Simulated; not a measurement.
# TlBi2

Computed with an electronic-structure code (plane waves, PAW, 420 eV cutoff): PBE with spin–orbit coupling, two-component spinors, 8×8×10 k-mesh, Gaussian smearing of 0.05 eV; PAW files: the program's generated set soft_2.

```yaml
crystal:
  lattice:
    - [5.82124, 0.00000, 0.00000]
    - [-2.91062, 5.04134, 0.00000]
    - [0.00000, 0.00000, 3.42670]
  atoms:
    - { symbol: Bi, position: [0.66667, 0.33333, 0.50000] }
    - { symbol: Bi, position: [0.33333, 0.66667, 0.50000] }
    - { symbol: Tl, position: [0.00000, 0.00000, 0.00000] }
```

The chain of runs began from a structure of the Materials Project database, expanded in volume; all values here are this work's own. Such entries can be computed or ordered models and not known phases.

Cell and atoms are those of this level's equilibrium.

Path: Γ–M–K–Γ–A–L–H–A | L–M | H–K, with Γ = (0.000, 0.000, 0.000), M = (0.500, 0.000, 0.000), K = (0.333, 0.333, 0.000), A = (0.000, 0.000, 0.500), L = (0.500, 0.000, 0.500), H = (0.333, 0.333, 0.500) in reciprocal vectors of the calculation's cell.

Q: Is it a metal or an insulator, and if it has a gap, where are the band edges on this path?

A: A metal: bands cross the Fermi level.

Bands as a text map, energy in eV from the Fermi level (dashes), each leg drawn with the same width:
```
  4.86 |* **      * ** *   * *            *     *       *
  4.57 | * * ***** ** * *   **   **  **    ****   ** *** 
  4.29 |    *    ***            *  **  *       * *  **  *
  4.00 |    *  **       * *                     *   *  * 
  3.71 |  *  **  **      * *   *   **** *         ** *  *
  3.43 |        *  * *         ****    *    ** * *  * ** 
  3.14 |   **  **** *         *         **    *       * *
  2.86 |     ***   *       *  *       *  *     *****     
  2.57 |    *               **  *    * ** **  ** *       
  2.29 |****    ***  *** *   * * ** *       **  *      **
  2.00 |       *   **     * *    ***   *** **** *      * 
  1.71 |     **              ****   *    **      **  *   
  1.43 |                     *   *** *    * ***          
  1.14 |    *       *   *  **   *   ***    *   *   **    
  0.86 |   *                                    *   *    
  0.57 |            *     **           *              *  
  0.29 |   **        *     *   *                         
  0.00 |--*---------------*-----------*-*-------*--*-*---
 -0.29 |     **      *   *  * *      * * * *   * ** *    
 -0.57 |  *    *   *     *** *      *   * *    *     *   
 -0.86 | *   ** *     *    ***           ***  * ***      
 -1.14 |*      * *     **     *    *      *           *  
 -1.43 | *      * *   *   *   *****         **       * **
 -1.71 |    *    *                       *    **         
 -2.00 |                **     *                     *** 
 -2.29 |*  *      **   ** * **  **      * ****      **  *
 -2.57 |         *         *  *   **                     
 -2.86 | **        ****   ********  ** * ******          
        Γ    M    K    Γ    A    L    H    AL     MH    K
```

The calculation's cell holds 43 valence electrons, an odd number. Without magnetic order each Kramers pair of bands takes two, so one stays part-filled and the crystal must be a metal.

Cost: 110 s on 4 threads of Arm Neoverse V2, on a shared host, peak memory 1.7 GiB.
